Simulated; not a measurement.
TiRh: the effect of functional

The system is TiRh.

```
Rh Ti
1.0
     3.15620    0.00000    0.00000
     0.00000    3.15620    0.00000
     0.00000    0.00000    3.15620
Rh Ti
1 1
Cartesian
  0.0000 0.0000 0.0000
  1.5781 1.5781 1.5781
```

The cell comes from a database or a generator and needn't be the stable form of this composition.

The cell isn't the ideal one: volume scaled by 1.04.

Alike in all runs:

```yaml
Program: an electronic-structure code
Task: single point
Potentials_or_basis: all-electron LAPW, scalar-relativistic
Basis_error_allowed: 0.001 eV/atom
k_mesh: 9 × 9 × 9
Occupations: fermi-dirac, width 0.05 eV
Spin: no spin polarisation
```

```csv
functional,cutoff,pressure (GPa)
LDA,255 eV (chosen from the basis error),?
PBEsol,256 eV (chosen from the basis error),-14.1
r2SCAN,256 eV (chosen from the basis error),-11.1
```

**Question.** What does the run with functional LDA give?

**Answer.** Pressure -18.8 GPa.

Wall times with 2 atoms in the input: LDA single point, 7.1 s; PBEsol single point, 7.2 s; r2SCAN single point, 9.7 s. They ran on one thread of AMD EPYC 7R43 (Zen 3). The times give a sense of scale, and aren't a controlled comparison. The hosts were shared, and the program was a development build.
